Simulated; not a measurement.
**Deforming LaHg**

```xyz
2
Lattice="3.8979 0.0000 0.0000 0.0000 3.8979 0.0000 0.0000 0.0000 3.8979" Properties=species:S:1:pos:R:3 pbc="T T T"
La    1.9490    1.9490    1.9490
Hg    0.0000    0.0000    0.0000
```

Atom numbers follow the list: La1, Hg2.

Structure from Materials Project entry mp-734 (possibly hypothetical), not relaxed further.

Spin–orbit coupling is left out, though it moves levels of the heavy atoms by tenths of an eV or more.

All numbers below come from DFT, PBE, all-electron LAPW, scalar-relativistic.

Numerical set-up: a Γ-centred 9×9×9 k mesh, Fermi–Dirac smearing of 0.05 eV, basis error target 1 meV/atom, no spin polarisation.

The unchanged cell is at 0.84 GPa.

In a metal, stresses and small energies carry noise from the k mesh.

x, y and z are the Cartesian axes of the cell as listed; fractional coordinates follow a strain, and an engineering shear is twice the off-diagonal strain component.

With equal xy, yz and zx engineering shear strains of +2 %: energy change +3 meV/atom; stress change (xx, yy, zz, yz, xz, xy) 0.05, 0.05, 0.05, -0.46, -0.46, -0.46 GPa, compression positive.

With z strained by -1 % at fixed volume: energy change under 1 meV/atom; stress change (xx, yy, zz, yz, xz, xy) -0.10, -0.10, 0.18, 0.00, 0.00, 0.00 GPa, compression positive.

With this change (atom 1 (La) moved by (0.0000, 0.0000, 0.0800) Å), what becomes of the energy and stress and forces?

Energy change +3 meV/atom; stress change (xx, yy, zz, yz, xz, xy) 0.09, 0.09, 0.06, 0.00, 0.00, 0.00 GPa, compression positive; change of the force on La1 (0.000, 0.000, -0.140) eV/Å.

What force constant does this one finite step give for La1 along its displacement (all its periodic images move with it)?

k = −ΔF·u/|u|² = 1.75 eV/Å², so the force pulls the atom back.

Cost: 4 timed runs behind this (inputs of 2 atoms) took 23 to 43 s of wall time each, on one thread of Arm Neoverse V2 (where recorded). Some hosts were shared, so the times are rough. The program was a development build.
